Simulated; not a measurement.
**Na2Te: element swaps in one structure**

The task here is to estimate one member of a computed series from the others.

The COD entry's cell or inner coordinates are ideal or old and differ from later refinements, so a difference from it is no clean test against experiment.

Method: DFT PBEsol, scalar-relativistic, plane waves, PAW.

1 further run of the same task is left out (set aside as unsound or not needed). Runs told in other sessions of the task aren't counted.

### The structure to begin with

Symmetry: Fm-3m, No. 225, cubic system. The conventional cell has a = 7.246 Å, b = 7.246 Å, c = 7.246 Å, α = 90.00°, β = 90.00°, γ = 90.00°. Na (site symmetry -43m) has 4 Te at 3.14 Å in its first shell of neighbours. Te (site symmetry m-3m) has 8 Na at 3.14 Å in its first shell of neighbours.

Coordinates:

```
CELL_PARAMETERS angstrom
0.00000 3.62276 3.62276
3.62276 0.00000 3.62276
3.62276 3.62276 0.00000
ATOMIC_POSITIONS crystal
Na 0.25000 0.25000 0.25000
Na 0.75000 0.75000 0.75000
Te 0.00000 0.00000 0.00000
```

It is the result of an earlier relaxation at this level (volume 31.70 Å³/atom; gap on the mesh: 2.02 eV).

The first run:

The input, input.yaml:

```yaml
crystal:
  lattice:
    - [0.0, 3.8129645363, 3.8129645363]
    - [3.8129645363, 0.0, 3.8129645363]
    - [3.8129645363, 3.8129645363, 0.0]
  atoms:
    - { symbol: Rb, position: [0.25, 0.25, 0.25] }
    - { symbol: Rb, position: [0.75, 0.75, 0.75] }
    - { symbol: O, position: [0.0, 0.0, 0.0] }
basis:
  ecutwfc: 420
kpoints:
  mp_grid: { grid: [4, 4, 4] }
hamiltonian:
  xc: pbesol
scf:
  occupations: { method: gaussian, width: 0.1 }
output:
  forces: true
  stress: true
  eigenvalues: true
```

Command:

```sh
dft run input.yaml --threads 1 --pin off --max-ram 2560MiB --backend cpu --events-out ev --progress --plain --runs-dir out
```

Steps of the session up to this table: Quick check of gap, pressure and forces (Rb2O); The relaxation (Rb2O); Second relaxation (Rb2O); Band edges over the zone (Rb2O); Quick check of gap, pressure and forces (Li2S); The relaxation (Li2S); Second relaxation, mesh chosen anew (Li2S); The gap over the whole zone (Li2S).

One of the session's tables, all rows but one given; the rest of the session is left out.

Lengths are those of the vectors of the cell that was run:

```
           swap  volume (Å³/atom)  a (Å)  b (Å)  c (Å)  ΔH_f (eV/atom)
           none             31.70  5.123  5.123  5.123          -0.903
Na → Li, Te → O              8.01  3.239  3.239  3.239          -1.868
        Na → Rb             49.94  5.962  5.962  5.962          -0.983
Na → K, Te → Se             36.77  5.383  5.383  5.383          -1.089
        Na → Cu             18.46  4.279  4.279  4.279           0.151
Na → Rb, Te → O                 ?      ?      ?      ?               ?
Na → Li, Te → S             15.07  3.999  3.999  3.999          -1.358
```

**Question.** Estimate the row for Na → Rb, Te → O.

As computed: volume (Å³/atom): 24.95; a (Å): 4.731; b (Å): 4.731; c (Å): 4.731; ΔH_f (eV/atom): -0.966. In the column «volume (Å³/atom)» it lies between Na → Cu (18.46) and none (31.70).

Lengths are those of the computed cell. Formation energies count from the elements' standard states in the same functional (gases as molecules), at zero temperature and without zero-point motion. Rows of earlier swaps come from the sessions before.

Run times: 16 of the runs behind this (inputs of 3 atoms) took 0.78 to 27 s of wall time each (median 4.6 s), on one thread of Arm Neoverse V1. For example: PBEsol single point (2 runs), 0.78 to 1.3 s each; PBEsol cell relaxation (9 runs), 2.1 to 27 s each. Each time covers all that its run computed. The hosts were shared, so the times are rough. The program was a development build.
